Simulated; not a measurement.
GaP:

```
Ga P
1.0
     3.84172    0.00000    0.00000
    -1.92086    3.32703    0.00000
     0.00000    0.00000    6.33293
Ga P
2 2
Cartesian
  0.0000 2.2180 0.0003
  1.9209 1.1090 3.1668
  0.0000 2.2180 2.3682
  1.9209 1.1090 5.5346
```

Measurements of this composition are mostly on another form, of space group No. 216.

| Quantity | Value |
| --- | --- |
| Program | unnamed code |
| Task | relaxation of cell and atoms |
| Functional | PBEsol |
| Dispersion | D4 |
| Potentials or basis | built-in PAW |
| Cutoff | 420 eV (not typed: the program's choice for these potentials) |
| k mesh | 8 × 8 × 4 |
| Occupations | fermi-dirac, width 0.05 eV |
| Spin | no spin polarisation |

At the start: volume 20.24 Å³/atom.

Problem. Where does the relaxation end?

Solution. It ends after 4 steps and the volume is 19.68 Å³/atom (-2.8 %); space group P6_3mc (No. 186, to 0.05 Å).

The path:
```csv
step,energy change (eV),largest force (eV/Å),volume (Å³)
1,0.0000,0.0037,80.94
2,-0.0157,0.0013,79.34
3,-0.0171,0.0005,78.70
4,-0.0166,0.0005,78.70
```

Final structure:
```yaml
crystal:
  lattice:
    - [3.80542, 0.00000, 0.00000]
    - [-1.90271, 3.29559, 0.00000]
    - [0.00000, 0.00000, 6.27542]
  atoms:
    - { symbol: Ga, position: [0.33333, 0.66667, 0.00013] }
    - { symbol: Ga, position: [0.66667, 0.33333, 0.50013] }
    - { symbol: P, position: [0.33333, 0.66667, 0.37387] }
    - { symbol: P, position: [0.66667, 0.33333, 0.87387] }
```

Caveat: the plane-wave basis is chosen anew once the cell has moved, so the energies of steps on either side of that aren't comparable; the PAW data sets come from PBE, with cores solved anew for the run's functional, which leaves a small shift of forces and pressure.

Cost: the PBEsol+D4 cell relaxation behind this (4 atoms in its input) took 9.8 s (wall time) on 2 threads of Arm Neoverse V1, with a peak memory of 0.34 GiB. The command was `dft run input.yaml --threads 2 --pin off --max-ram 5120MiB --backend cpu --events-out ev --progress --plain --runs-dir out`. The host was shared, and the program was a development build.
